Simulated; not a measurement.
Runs of the program on Li2Se. The structure is cubic, space group Fm-3m (No. 225). The conventional cell has a = 6.005 Å, b = 6.005 Å, c = 6.005 Å, α = 90.00°, β = 90.00°, γ = 90.00°. Around Se (site symmetry m-3m) lie 8 Li at 2.60 Å. Li (site symmetry -43m) has 4 Se at 2.60 Å as nearest neighbours.

| cell | gap on the mesh (eV) | pressure (GPa) |
| --- | --- | --- |
| relaxed | 2.81 | 0.0 |
| relaxed to 30 GPa | 2.19 | 30.0 |
| relaxed to 20 GPa | (b) | 20.0 |
| relaxed to 10 GPa | (a) | 10.0 |
| relaxed to 5 GPa | 2.69 | 5.0 |

Alike in all rows: task relaxation of cell and atoms; level PBEsol; potentials or basis all-electron LAPW, scalar-relativistic; no spin polarisation; k mesh 8 × 8 × 8; smearing fermi-dirac 0.05 eV; basis error allowed 0.002 eV/atom.

**Question.** Fill in the values left out.

**Answer.** (a) 2.58; (b) 2.37.

A k mesh can miss the band edges, and the runs leave out spin-orbit coupling on Se.

Time and hardware: 5 timed runs behind this (PBEsol cell relaxation; inputs of 3 atoms) took 5.5 to 9.7 s of wall time each (median 8.4 s), on 2 threads of Arm Neoverse V1. The hosts were shared, and the program was a development build.
